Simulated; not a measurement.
## HCl: what symmetry allows forces and stress to be

```yaml
crystal:
  lattice:
    - [0.00000, 2.47451, 2.75893]
    - [2.78957, -0.10674, 2.86567]
    - [2.78957, 2.58124, -0.10674]
  atoms:
    - { symbol: H, position: [0.05754, 0.02932, 0.97068] }
    - { symbol: Cl, position: [0.44246, 0.47068, 0.52932] }
```

These are results of an electronic-structure code, DFT PBE, scalar-relativistic, plane waves, PAW, not measurements.

Cutoff 420 eV; k points 12×12×12 on the computed 2-atom cell (Γ-centred); Gaussian smearing, width 0.10 eV; no spin polarisation.

This distorted cell has space group Cm, with 2 operations.

Problem. Without a calculation: in which directions can each atom feel a force?

Solution. A force must be left unchanged by every operation that keeps its atom in place, so it lies in the space that those operations leave fixed. Atoms that the group maps onto each other feel forces of one size.
| atom | site symmetry | operations at the site | equivalent to atom | allowed force (Cartesian) |
| --- | --- | --- | --- | --- |
| H1 | m | 2 | 1 | in the plane normal to (1.00, 0.00, 0.00) |
| Cl2 | m | 2 | 2 | in the plane normal to (1.00, 0.00, 0.00) |

That leaves 4 independent force components of 6, tied by 2 conditions that the forces sum to zero, so 2 remain. A relaxation in this cell that keeps the symmetry moves the atoms in these directions alone.

Problem. And the stress tensor?

Solution. It must be invariant under the point group, which leaves 4 independent components: xz, xy vanish.

Problem. Do the computed values obey this?

Solution. Yes. Forces (eV/Å):
```
H1   0.000  0.330  1.147
Cl2  0.000 -0.330 -1.147
```

Stress (GPa, compression positive, xx yy zz yz xz xy): -4.72 -10.27 -12.72 3.46 0.00 0.00. The program imposes the same operations on density, forces and stress, so this confirms the analysis and is no independent test of the calculation.

The PBE single point behind this (2 atoms in its input) took 13 s of wall time on one thread (processor not recorded). The program was a development build.
